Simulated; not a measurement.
Input and command of a calculation (plane waves; scalar-relativistic PAW potentials unless the input names others):

```yaml
crystal:
  lattice:
    - [3.2659397427, 0.0, 0.0]
    - [0.0, 3.2659397427, 0.0]
    - [0.0, 0.0, 12.5008801969]
  atoms:
    - { symbol: Ge, position: [0.0, 0.0, 0.5] }
    - { symbol: Ge, position: [0.5, 0.5, 0.0] }
    - { symbol: S, position: [0.0, 0.5, 0.8716955359] }
    - { symbol: S, position: [0.0, 0.5, 0.3716955359] }
    - { symbol: S, position: [0.5, 0.0, 0.6283044641] }
    - { symbol: S, position: [0.5, 0.0, 0.1283044641] }
basis:
  ecutwfc: 420
kpoints:
  mp_grid: { grid: [10, 10, 4] }
hamiltonian:
  xc: pbesol
  hubbard: { sites: [{ species: S, l: f, u_eff: 4.0 }] }
scf:
  occupations: { method: gaussian, width: 0.05 }
  max_iter: 100
output:
  forces: true
  eigenvalues: true
  stress: true
```

```bash
dft run input.yaml --threads 1 --pin off --max-ram 2560MiB --backend cpu --events-out ev --progress --plain --runs-dir out
```

Problem. What will the program do with this input?

Solution. The program refuses it, because of a U on a shell that isn't there (hamiltonian.hubbard: not typed → {"sites": [{"species": "S", "l": "f", "u_eff": 4.0}]}). Without that key it is accepted.

Abridged log:
```
Error: inconsistent input (hamiltonian.hubbard.sites[].l, hamiltonian.hubbard.sites[].shell): the file of S doesn't list 4f, and it can't be added: PBE doesn't bind the shell 4f of the free atom, whose level lies at +1.13 eV. Type an atom or ion with it (hamiltonian.pseudopotentials.projection_atoms), take another file or name another shell
```